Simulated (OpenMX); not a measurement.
PbO (Litharge):

```
Pb O
1.0
     3.99000    0.00000    0.00000
     0.00000    3.99000    0.00000
     0.00000    0.00000    5.01000
Pb O
2 2
Direct
  0.50000 0.00000 0.76000
  0.00000 0.50000 0.24000
  0.50000 0.50000 0.00000
  0.00000 0.00000 0.00000
```

Base run:

| Property | Result |
| --- | --- |
| Program | OpenMX 3.8.5 |
| Functional | PBE |
| Potentials or basis | OpenMX 2013 PBE set, Pb8.0-s3p2d2, O6.0-s2p2, grid cutoff 500 Ry |
| k mesh | 7 × 7 × 7 |
| Occupations | fermi-dirac, width 0.05 eV |
| Spin | no spin polarisation |

Its results: band gap on the k mesh 1.28 eV, indirect (least direct gap 2.20 eV); pressure 7.3 GPa; largest force 0.856 eV/Å.

**Question.** After a change of settings the same cell gave: band gap on the k mesh 1.30 eV, indirect (least direct gap 2.17 eV); pressure -2.1 GPa; largest force 0.202 eV/Å. Which change was it?
A. potentials or basis from OpenMX 2013 PBE set, Pb8.0-s3p2d2, O6.0-s2p2, grid cutoff 500 Ry to OpenMX 2013 PBE set, Pb8.0-s3p2d2f2, O6.0-s3p2d2, grid cutoff 500 Ry
B. potentials or basis from OpenMX 2013 PBE set, Pb8.0-s3p2d2, O6.0-s2p2, grid cutoff 500 Ry to OpenMX 2013 PBE set, Pb8.0-s3p2d2f1, O6.0-s2p2d1, grid cutoff 500 Ry
C. functional from PBE to LDA; potentials or basis from OpenMX 2013 PBE set, Pb8.0-s3p2d2, O6.0-s2p2, grid cutoff 500 Ry to OpenMX 2013 LDA set, Pb8.0-s3p2d2f1, O6.0-s2p2d1, grid cutoff 500 Ry

**Answer.** C.

Caveats: spin-orbit coupling is left out, which as a rule narrows the gap of such compounds by several tenths of an eV; the mesh misses the band edges, which the band path finds closer together; the basis of atomic orbitals isn't converged, which shifts pressures, moduli and gaps.

Wall-clock times with 4 atoms in the input: LDA band structure, 4.5 min; PBE band structure (4 runs), 3.7 to 18 min each. They ran on one thread of various AMD EPYC, Arm Neoverse and Intel Xeon processors. Launch command: `openmx PbO.dat -nt 1 > PbO.std`. The times give a sense of scale, and aren't a controlled comparison. The hosts were shared with other jobs.
